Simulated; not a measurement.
## Ba$_{2}$CaMoO$_{6}$: reading a single point

```
Ba Ca Mo O
1.0
     0.00000    4.21913    4.21913
     4.21913    0.00000    4.21913
     4.21913    4.21913    0.00000
Ba Ca Mo O
2 1 1 6
Direct
  0.25000 0.25000 0.25000
  0.75000 0.75000 0.75000
  0.00000 0.00000 0.00000
  0.50000 0.50000 0.50000
  0.72814 0.27186 0.27186
  0.27186 0.72814 0.27186
  0.27186 0.72814 0.72814
  0.72814 0.27186 0.72814
  0.27186 0.27186 0.72814
  0.72814 0.72814 0.27186
```

Single point with PBE, no spin polarisation. Cutoff 420 eV, PAW datasets, 5×5×5 Γ-centred k mesh, fermi-dirac filling (width 0.1 eV).

**Question.** Which orbitals make up the band edges?

**Answer.** Within 0.7 eV of the edges, the states project mainly on O p (96 %) below the gap and on Mo d (55 %) and O p (30 %) above it.

**Question.** Describe some of the short contacts.

**Answer.** Mo–O at 1.93 Å: least valence density 1.02 e/Å³ and ELF 0.28 there. Ca–O at 2.29 Å: least valence density 0.31 e/Å³ and ELF 0.09 there, a closed-shell (ionic or weak) contact. Ba–O at 2.99 Å: least valence density 0.12 e/Å³ and ELF 0.07 there, a closed-shell (ionic or weak) contact. These are pseudo-fields; inside the PAW spheres they differ from the all-electron ones.

**Question.** Give the Bader charges.

**Answer.** Bader charges in e: Ba +1.57, Ca +1.53, Mo +2.75, O -1.23. In the mean Mo gives up most and O takes most.

**Question.** Is there a gap, and of what kind?

**Answer.** The gap is 2.16 eV, indirect (the least direct gap found is 2.20 eV).

Origin: a database entry at a rescaled volume.

Run time: the run behind this (10 atoms in its input) took 70 s (wall time) on one thread (processor not recorded). The program was a development build.
